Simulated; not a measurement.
# One structure, 3 elements: Ta3Si, Ta3Ge, Ta3Sn

Plane-wave DFT with scalar-relativistic PAW potentials, cutoff 420 eV, Γ-centred meshes chosen by cell and gap, Gaussian smearing with energies taken to zero width. Every cell was relaxed (cell and atoms) in a run of its own, within the symmetry of its start. Functional: PBEsol.

All members share space group Fm-3m and the same sites; only the element on one set of sites changes (Si, Ge, Sn). Members needn't be the stable form of their composition. Energies over the elements, where given, are against the elements' standard states in the same functional (H₂, N₂, O₂ and halogens uncorrected, Hg as a solid). The first member:

Space group Fm-3m (No. 225). a = 6.396 Å, b = 6.396 Å, c = 6.396 Å, α = 90.00°, β = 90.00°, γ = 90.00°
| atom | site | symmetry | x | y | z |
| --- | --- | --- | --- | --- | --- |
| Ta | 8c | -43m | 0.2500 | 0.7500 | 0.7500 |
| Ta | 4b | m-3m | 0.5000 | 0.0000 | 0.0000 |
| Si | 4a | m-3m | 0.0000 | 0.0000 | 0.0000 |

| compound | V (Å³/atom) | a (Å) | energy over elements (eV/atom) |
| --- | --- | --- | --- |
| Ta3Si | 16.35 | 6.396 | -0.047 |
| Ta3Sn | 18.25 | 6.634 | 0.142 |

Task: Predict the member with Ge.

Result: V (Å³/atom) 16.82, a (Å) 6.456, energy over elements (eV/atom) 0.060. Interpolating linearly in period between Si and Sn would give 17.30 Å³/atom (2.9 % too large), with 0.048 eV/atom over the elements. Over the whole series the volume grows at each step down the group; all are metallic on the mesh; binding against the elements weakens. Ge is hardly larger than Si here (16.82 against 16.35 Å³/atom), as one expects from the filled 3d shell's poor screening.

Spin-orbit coupling is left out, which matters for the bands of heavy elements.

Timing: 7 timed runs behind this took 0.85 to 43 s of wall time each (median 24 s), on 1 to 4 threads of Arm Neoverse V1 or Intel Xeon at 2.7 GHz (where recorded). Launch command of the longest: `dft run input.yaml --threads 1 --pin off --max-ram 2560MiB --backend cpu --events-out ev --progress --plain --runs-dir out`. Some hosts were shared, so the times are rough. The program was a development build.
